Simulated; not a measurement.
TiS2, 3 atoms in the cell. The typed cell holds 3 atoms: a = 3.376 Å, b = 3.441 Å, c = 5.633 Å, α = 90.03°, β = 88.64°, γ = 118.62°.  The cell isn't the ideal one: cell strained at random at fixed volume.

* Program: an electronic-structure code
* Task: density of states
* Functional: PBE
* Dispersion: D3(BJ)
* Potentials or basis: PseudoDojo standard (PBE files)
* Cutoff: 1143 eV
* Density cutoff: 4572 eV
* k mesh: 9 × 9 × 5
* Occupations: fermi-dirac, width 0.001 eV
* Spin: no spin polarisation
* Hubbard terms: Ti d U = 5.0 eV
* Double counting: fll
* Hubbard projectors: ortho-atomic (the default)

Potentials or basis: PseudoDojo standard (PBE files).

Launch:

```console
$ dft run input.yaml --threads 2 --pin off --max-ram 5120MiB --backend cpu --events-out ev --progress --plain --runs-dir out
```

Hardware: 2 threads of Intel(R) Xeon(R) Platinum 8375C CPU @ 2.90GHz (Ice Lake) (shared host).

Estimate the wall time of this run.

Run time: 40 s on 2 threads of Intel(R) Xeon(R) Platinum 8375C CPU @ 2.90GHz (Ice Lake), on a shared host, peak memory 3.2 GiB. Counts: scf iterations 10, plane waves 5071, k points 203, bands 19.
